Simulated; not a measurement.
# CuO (P1): notebook

The runs below take CuO through band structure, with PBE, PBE+U, PBEsol+U.

All numbers are computed with an electronic-structure code; they aren't measurements. Logs are shortened: lines on timing, memory, paths and dates and some standing lists are left out, and cuts for length are marked.

### Step 1. The crystal as given

The typed cell holds 4 atoms: a = 2.993 Å, b = 2.993 Å, c = 5.184 Å, α = 73.22°, β = 73.22°, γ = 60.00°.

The cell comes from a database or a generator and needn't be the stable form of this composition.

### Step 2. Band structure, PBE

The input, input.yaml:

```yaml
crystal:
  lattice:
    - [0.0, -2.11656, -2.11656]
    - [-2.11656, 0.0, -2.11656]
    - [2.11656, 2.11656, -4.23312]
  atoms:
    - { symbol: Cu, position: [0.50388754, 0.47698801, 0.4880064] }
    - { symbol: Cu, position: [0.00388754, 0.97698801, 0.9880064] }
    - { symbol: O, position: [0.74611246, 0.77301199, 0.7619936] }
    - { symbol: O, position: [0.24611246, 0.27301199, 0.2619936] }
hamiltonian:
  xc: pbe
  pseudopotentials: { kind: paw }
kpoints:
  mp_grid: { grid: [10, 10, 6] }
  band_path:
    path:
      - [[0.0, 0.0, 0.0], [0.0, -0.5, 0.0], [0.375, -0.3125, 0.1875]]
      - [[0.3125, -0.3125, 0.5], [0.0, 0.0, 0.5], [0.0, 0.0, 0.0], [0.34375, -0.34375, 0.0]]
      - [[0.34375, -0.3125, 0.34375], [0.5, 0.0, 0.5], [0.46875, 0.0, 0.65625], [0.0, 0.0, 0.5]]
      - [[0.0, -0.5, 0.0], [0.0, -0.46875, 0.34375]]
    npoints: 14
scf:
  occupations: { method: fermi_dirac, width: 0.05 }
  n_extra_bands: 10
output:
  forces: true
  stress: true
  eigenvalues: true
  fatbands: false
  write_density: true
  write_potential: true
  elf: true
  volumetric_format: npy
```

Potentials or basis: built-in PAW.

Started as:

```console
dft run input.yaml --threads 2 --pin off --max-ram 5632MiB --backend cpu --events-out ev --progress --plain --runs-dir out
```

Log:

```text
Warning: RAYON_NUM_THREADS=2 ignored (pool sized by the plan → 2); use --threads N
scf.n_extra_bands = 10 over 25 filled bands (N_el = 50.0): the run solves 35 bands
Engine: dft, aarch64-unknown-linux-gnu
Pseudopotentials: kind: paw
Pseudopotential: Cu, paw, valence charge 19, recommended cutoff 420 eV (normal), Cu.paw
Pseudopotential: O, paw, valence charge 6, recommended cutoff 420 eV (normal), O.paw
Functional definition: PBE
  parameter kappa = 0.804
  parameter beta = 0.06672455060314922
  exchange = pbe_x(kappa = kappa, mu = beta*pi^2/3)
  correlation = pbe_c(beta = beta)
Crystal: 4 atoms, lattice volume = 37.927 Å³
Basis set: ecut = 420 eV, 707 PW (Γ), exchange–correlation on 48×48×72 points (8 copies of the dense FFT grid, shifted against one another)
Bands: 35, of which v1, the nominal top of the filled ones, is band 25 counted from 1 (24 counted from 0)
Symmetry: 2 space group operations
Space group: P1 (ITA 1), of the structure as read, at distance tolerance 3.4e-5 Å
k-points: 304 of 600 (time reversal used)
Non-local potential: Cu, projectors of the file, l = 0: 3, l = 1: 2, l = 2: 3, l = 3: 1
Non-local potential: O, projectors of the file, l = 0: 2, l = 1: 2, l = 2: 1
PAW form: soft (Blöchl's): semilocal exchange-correlation on the pseudo side does not see the compensation charge
PAW one-centre angular grid: Cu, 590 points (default); XC on 64 Gauss nodes
PAW one-centre angular grid: O, 110 points (default); XC on 64 Gauss nodes
Initial density: superposition of atomic densities (neutral atoms: chi_scale 0, normalization atom), corrected by the library's trained network
Initial wavefunctions: pseudopotential atomic-orbital guess
Functional: x = pbe(κ = 0.804, μ = 0.2195149727645171), c = pbe(β = 0.06672455060314922)
SCF iter   1: F=—  HF=-14381.632011 eV  |F-HF|=—  |Δ(HF+E_count)|=         —  Δρ=1.75e-3  dr2=3.13e-4  ethr=1.77e-3  ⟨swp⟩=5.3  Hψ=38403  notcnv=0  defer=342
preconditioner: auto → Kerker (q_TF=auto, 2.857 Å⁻¹)  [metal: Δε(μ)=0.002 eV  Ē_g=15.576 eV  σ=0.050 eV  W_gap=0.01  n_scr=16 (ndim 8)  ℏωp=35.2 eV  f_vac=0.000  D(μ)=3.12/eV (n_scr^D=36)]
SCF iter   2: F=—  HF=-14381.632627 eV  |F-HF|=—  |Δ(HF+E_count)|=   6.16e-4  Δρ=9.27e-4  dr2=9.70e-5  ethr=6.25e-7  ⟨swp⟩=3.2  Hψ=24106  notcnv=0  defer=495
SCF iter   3: F=—  HF=-14381.632752 eV  |F-HF|=—  |Δ(HF+E_count)|=   1.25e-4  Δρ=2.09e-4  dr2=1.01e-5  ethr=1.94e-7  ⟨swp⟩=2.7  Hψ=14386  notcnv=0  defer=495
SCF iter   4: F=—  HF=-14381.632752 eV  |F-HF|=—  |Δ(HF+E_count)|=   6.31e-7  Δρ=7.17e-5  dr2=1.62e-6  ethr=2.02e-8  ⟨swp⟩=2.0  Hψ=13974  notcnv=0  defer=495
SCF iter   5: F=—  HF=-14381.632753 eV  |F-HF|=—  |Δ(HF+E_count)|=   1.39e-7  Δρ=3.03e-5  dr2=2.45e-7  ethr=3.23e-9  ⟨swp⟩=2.3  Hψ=14930  notcnv=0  defer=495
SCF iter   6: F=-14381.632753 eV  HF=-14381.632753 eV  |F-HF|=1.17e-8  |Δ(HF+E_count)|=   2.97e-8  Δρ=8.44e-6  dr2=1.52e-8  ethr=2.00e-10  ⟨swp⟩=10.7  Hψ=66829  notcnv=0
SCF 1 converged in 6 iterations: F = -14381.632753 eV  dr2 = 1.52e-8
NSCF: frozen V_eff on 130 k-points
SCF converged after 6 iterations
Free energy (F): -14381.632753 eV
Harris-Foulkes:  -14381.632753 eV  (|F-HF|=1.17e-8)
Internal energy: -14381.606735 eV  (E = F + TS)
E sigma→0 (E₀):  -14381.619744 eV
Entropy (-TS):   -0.026018 eV (-6.504 meV/atom)
Fermi energy:    13.210345 eV
--- Per-component energies (eV) ---
  E_band       = -787.603265
  E_kinetic    = 942.224886
  E_local      = -9219.088014  (includes V_loc(G=0)·N_el)
  E_nonlocal   = 886.876522
  E_hartree    = 3999.593550
  E_xc         = -323.187907
  E_vxc        = -414.916868  (∫ρ·V_xc dr)
  E_paw        = -3645.800675  (= ΣΔE_a)
  E_vpaw       = -981.891766  (= ΣTr[D̂ρ^β])
  E_aug_tail   = 0.005192  (compensation charges beyond the density's cutoff)
  E_ewald      = -7022.230289
  E_smearing   = -0.026018  (= −TS)
  E_closure    = -0.000000  (closes the sum)
  Σ components = -14381.632753   (vs F -14381.632753, Δ=0.00e0)
--- Forces (eV/Å), atoms counted from 1 ---
  atom   1  Cu    -0.21974960     0.31356392    -1.13576062
  atom   2  Cu    -0.21974960     0.31356392    -1.13576062
  atom   3  O      0.21975305    -0.31356570     1.13575988
  atom   4  O      0.21975305    -0.31356570     1.13575988
  max |Σ_I F_I| component: 6.90e-6 eV/Å
--- Stress (GPa, compression-positive) ---
        2.803566       0.220308      -0.674511
        0.220308       3.537169       1.025951
       -0.674512       1.025954      10.584886
  P = ⅓ Tr σ = 5.6419 GPa (56.419 kbar)
--- Band table (eV; the first three rows and the last of 304) ---
  k-point 0: bands = ["-98.9589", "-98.9578", "-56.3834", "-56.3762", "-56.3350", "-56.3244", "-56.3205", "-56.3177", "-6.4608", "-5.1915", "5.6493", "8.1327", "8.3029", "9.6825", "9.9584", "9.9958", "10.7314", "10.9311", "11.3124", "11.3473", "11.5777", "11.6502", "11.7696", "12.0424", "13.7412", "13.9029", "14.5475", "19.0493", "22.6068", "27.0004", "27.2059", "30.9206", "31.5179", "31.5964", "32.0799"]
  k-point 1: bands = ["-98.9589", "-98.9579", "-56.3829", "-56.3767", "-56.3344", "-56.3251", "-56.3203", "-56.3180", "-6.3875", "-5.2917", "5.8827", "8.2126", "8.3876", "9.2911", "9.7157", "9.9927", "10.7467", "10.8857", "11.2659", "11.2877", "11.3021", "11.6938", "11.9793", "12.2680", "13.6722", "13.8069", "15.0839", "18.8648", "22.8833", "27.2524", "27.4462", "29.2557", "31.1023", "31.4160", "32.8244"]
  k-point 2: bands = ["-98.9587", "-98.9581", "-56.3815", "-56.3779", "-56.3325", "-56.3271", "-56.3199", "-56.3185", "-6.1804", "-5.5516", "6.5305", "8.4464", "8.4614", "8.6381", "9.2696", "9.5642", "10.8261", "10.9028", "11.1404", "11.1823", "11.2083", "11.5165", "12.5139", "12.7019", "13.4432", "13.5413", "16.1823", "18.2793", "23.7492", "27.0787", "27.9733", "28.1479", "30.2819", "30.4892", "32.6494"]
  k-point 303: bands = ["-98.9576", "-98.9576", "-56.3874", "-56.3874", "-56.3328", "-56.3328", "-56.3222", "-56.3222", "-5.1403", "-5.1403", "6.6259", "6.6259", "8.0310", "8.0310", "8.7442", "8.7442", "10.8876", "10.8876", "11.4082", "11.4082", "11.6257", "11.6257", "12.4796", "12.4796", "12.7749", "12.7749", "20.2787", "20.2787", "22.8339", "22.8339", "24.8318", "24.8318", "28.3502", "28.3502", "31.8324"]
```

It took 24 s on 2 threads of Arm Neoverse V2, shared host; peak memory 0.61 GiB.

What came out:

```
Free energy            : -14381.6328 eV
Pressure               : 5.6 GPa
Largest force          : 1.199 eV/Å
Band gap on the k mesh : none (metal or under the smearing width)
```

Forces on the atoms (eV/Å):
```
Cu  -0.220  0.314 -1.136
Cu  -0.220  0.314 -1.136
O    0.220 -0.314  1.136
O    0.220 -0.314  1.136
```

Stress tensor (GPa, compression positive):
```
 2.80  0.22 -0.67
 0.22  3.54  1.03
-0.67  1.03 10.58
```

Levels at the corners of the path, in eV from the Fermi level:
| point | band 23 | band 24 | band 25 | band 26 | band 27 | band 28 |
| --- | --- | --- | --- | --- | --- | --- |
| Γ | -1.44 | -1.17 | 0.53 | 0.69 | 1.34 | 5.84 |
| L | -0.61 | -0.61 | -0.29 | -0.29 | 7.11 | 7.11 |
| B1 | -1.01 | -0.97 | -0.20 | -0.10 | 7.82 | 7.93 |
| B | -1.05 | -0.98 | -0.10 | -0.08 | 7.86 | 7.86 |
| Z | -0.17 | -0.17 | -0.05 | -0.05 | 4.12 | 4.12 |
| Γ | -1.44 | -1.17 | 0.53 | 0.69 | 1.34 | 5.84 |
| X | -1.13 | -0.88 | -0.17 | -0.09 | 7.86 | 8.10 |
| Q | -1.18 | -0.96 | -0.13 | -0.06 | 7.76 | 8.29 |
| F | -1.47 | -1.47 | 0.46 | 0.60 | 5.50 | 5.88 |
| P1 | -1.47 | -1.29 | 0.22 | 0.45 | 5.75 | 6.37 |
| Z | -0.17 | -0.17 | -0.05 | -0.05 | 4.12 | 4.12 |
| L | -0.61 | -0.61 | -0.29 | -0.29 | 7.11 | 7.11 |
| P | -1.42 | -1.31 | 0.37 | 0.64 | 5.76 | 6.28 |

Caveat: the pressure holds a Pulay correction of +0.8 GPa for the finite cutoff; the run has no spin polarisation; semilocal functionals often make such compounds metallic where correlation or magnetic order opens a gap, which also shifts bond lengths; forces of over 1 eV/Å show positions far from the minimum, so gaps and moduli don't describe the material at rest.

(Part 1 of 2 ends here.)
